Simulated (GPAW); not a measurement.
The system is Zn.

```
Zn
1.0
     2.67000    0.00000    0.00000
    -1.33500    2.31229    0.00000
     0.00000    0.00000    4.96600
Zn
2
Direct
  0.66667 0.33333 0.75000
  0.33333 0.66667 0.25000
```

| Quantity | Value |
| --- | --- |
| Program | GPAW 26.7.0 |
| Task | relaxation of cell and atoms |
| Functional | rSCAN |
| Potentials or basis | GPAW PAW data sets (gpaw-data 1.2.1) |
| Cutoff | 600 eV |
| Basis | pw |
| k mesh | 8 × 8 × 4 |
| Occupations | fermi-dirac, width 0.05 eV |
| Spin | no spin polarisation |

At the start: pressure -4.8 GPa; volume 15.33 Å³/atom.

Question: Where does the relaxation end?

Answer: Over 12 steps the energy falls by 42.6 meV/atom and the volume is 14.09 Å³/atom (-8.1 %); space group P6_3/mmc (No. 194, to 0.05 Å).

Step by step:
| step | energy change (eV) | largest force (eV/Å) | pressure (GPa) | volume (Å³) |
| --- | --- | --- | --- | --- |
| 1 | 0.0000 | 0.0000 | -4.83 | 30.66 |
| 2 | -0.0086 | 0.0000 | -4.21 | 30.36 |
| 3 | -0.0369 | 0.0000 | 1.24 | 28.28 |
| 4 | -0.0397 | 0.0000 | 0.63 | 28.44 |
| 5 | -0.0485 | 0.0001 | -0.72 | 28.67 |
| 6 | -0.0718 | 0.0000 | -1.10 | 28.51 |
| 7 | -0.0135 | 0.0001 | 2.25 | 27.67 |
| 8 | -0.0814 | 0.0000 | -0.18 | 28.22 |
| 9 | -0.0586 | 0.0001 | -0.30 | 28.33 |
| 10 | -0.0837 | 0.0000 | -0.21 | 28.22 |
| 11 | -0.0819 | 0.0000 | 0.09 | 28.14 |
| 12 | -0.0851 | 0.0000 | -0.06 | 28.17 |

Final structure:
```xyz
2
Lattice="2.6924 0.0000 0.0000 -1.3462 2.3317 0.0000 0.0000 0.0000 4.4874" Properties=species:S:1:pos:R:3 pbc="T T T"
Zn    1.3462    0.7772    3.3656
Zn    0.0000    1.5545    1.1219
```

Caveat: the real-space grid changes only in steps as the cell moves; the PAW data sets were made with another functional, which shifts forces and pressure a little.

Timing: the rSCAN cell relaxation behind this (2 atoms in its input) took 11 min (wall time) on one thread of Arm Neoverse V1. The host was shared with other jobs.
